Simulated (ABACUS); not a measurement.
**NbRu: equation of state with PBE**

NbRu:

```
CELL_PARAMETERS angstrom
3.18400 0.00000 0.00000
0.00000 3.18400 0.00000
0.00000 0.00000 3.18400
ATOMIC_POSITIONS crystal
Ru 0.50000 0.50000 0.50000
Nb 0.00000 0.00000 0.00000
```

- Program: ABACUS 3.10.1
- Task: equation of state
- Functional: PBE
- Potentials or basis: PseudoDojo NC SR 0.4.1 PBE standard
- Cutoff: 1143 eV
- Density cutoff: 4572 eV
- Basis: plane waves
- k mesh: 8 × 8 × 8
- Occupations: fermi-dirac, width 0.05 eV
- Spin: no spin polarisation
- Radial cutoff of the potentials (pseudo_rcut): 10 bohr
- SCF threshold on the density: 1e-08
- Max SCF steps: 100
- Eigensolver: dav
- Mixing: broyden
- Mixing share: 0.7
- Symmetry key: 1

The equilibrium volume is 16.02 Å³/atom. The bulk modulus is 231 GPa. The pressure derivative of the bulk modulus is 4.3.

Energy against volume, from the lowest point:
```csv
volume (Å³/atom),energy (meV/atom)
15.171,35.00
15.494,12.55
15.817,1.26
16.139,0.00
16.462,7.76
16.785,23.64
17.108,46.79
```

All runs of the series together: 56 s on 4 threads of Intel(R) Xeon(R) Platinum 8375C CPU @ 2.90GHz (Ice Lake), on a shared host.
